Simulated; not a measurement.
## Hf3N4 (R-3m), one atom moved along a line

All numbers below come from DFT r2SCAN, scalar-relativistic, plane waves, PAW. Cutoff 500 eV, Γ-centred 12×12×12 k-points, Gaussian smearing of 0.05 eV. Spin–orbit coupling is left out, which can shift energies with elements as heavy as these. No spin polarisation. Energies are free energies at this smearing, counted from the undisturbed cell; pressure is positive in compression.

Reference structure (relaxed at this level; it needn't be the usual structure):

```
CELL_PARAMETERS angstrom
1.69735 0.97996 8.41352
-1.69735 0.97996 8.41352
0.00000 -1.95993 8.41352
ATOMIC_POSITIONS crystal
Hf 0.22187 0.22187 0.22187
Hf 0.77813 0.77813 0.77813
Hf 0.00000 0.00000 0.00000
N 0.62188 0.62188 0.62188
N 0.86776 0.86776 0.86776
N 0.13224 0.13224 0.13224
N 0.37812 0.37812 0.37812
```

Atom 1 (Hf) is moved by x along the Cartesian unit vector (0.000, 0.000, 1.000); the cell and all other atoms stay fixed.

(x (Å), ΔE (meV/cell)): (-0.2000, 392.7), (-0.0667, 42.2), (0.0000, 0.0), (0.1333, 163.7)

Timing: 4 of the runs behind this (r2SCAN single point; inputs of 7 atoms) needed 78 s to 1.8 min of wall time each, on 2 threads of Intel Xeon Platinum 8259CL (Skylake/Cascade Lake) or Intel Xeon at 2.5 GHz (Skylake/Cascade Lake). The hosts were shared, so the times are rough. The program was a development build.
